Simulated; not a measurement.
BaZn2As2:

```
Ba As Zn
1.0
    -2.05379    2.05379    6.81097
     2.05379   -2.05379    6.81097
     2.05379    2.05379   -6.81097
Ba As Zn
1 2 2
Cartesian
  0.0000 0.0000 0.0000
  0.0000 0.0000 4.9228
  0.0000 0.0000 8.6991
  2.0538 0.0000 3.4055
  0.0000 2.0538 3.4055
```

The cell is a database's computed one.

- Program: an electronic-structure code
- Task: relaxation of cell and atoms
- Functional: PBEsol
- Potentials or basis: built-in PAW
- Cutoff: 420 eV (not typed: the program's choice for these potentials)
- k mesh: 9 × 9 × 9
- Occupations: fermi-dirac, width 0.05 eV
- Spin: no spin polarisation

At the start: volume 22.98 Å³/atom.

How do energy, volume and symmetry change on relaxing?

It ends after 5 steps and the volume is 22.14 Å³/atom (-3.7 %); space group I4/mmm (No. 139, to 0.05 Å).

The path:
```tsv
step	energy change (eV)	largest force (eV/Å)	volume (Å³)
1	0.0000	0.2063	114.92
2	-0.0302	0.1497	109.78
3	-0.0338	0.0142	110.80
4	-0.0339	0.0031	110.68
5	-0.0328	0.0029	110.68
```

Final structure:
```
Ba As Zn
1.0
    -2.03860    2.03860    6.65774
     2.03860   -2.03860    6.65774
     2.03860    2.03860   -6.65774
Ba As Zn
1 2 2
Direct
  0.00000 0.00000 0.00000
  0.36503 0.36503 0.00000
  0.63497 0.63497 0.00000
  0.25000 0.75000 0.50000
  0.75000 0.25000 0.50000
```

Caveat: the plane-wave basis is chosen anew once the cell has moved, so the energies of steps on either side of that aren't comparable; the PAW data sets come from PBE, with cores solved anew for the run's functional, which leaves a small shift of forces and pressure.

The PBEsol cell relaxation behind this (5 atoms in its input) took 68 s of wall time on 2 threads of Arm Neoverse V1, with a peak memory of 0.6 GiB. Command: `dft run input.yaml --threads 2 --pin off --max-ram 5632MiB --backend cpu --events-out ev --progress --plain --runs-dir out`. The host was shared with other jobs. The program was a development build.
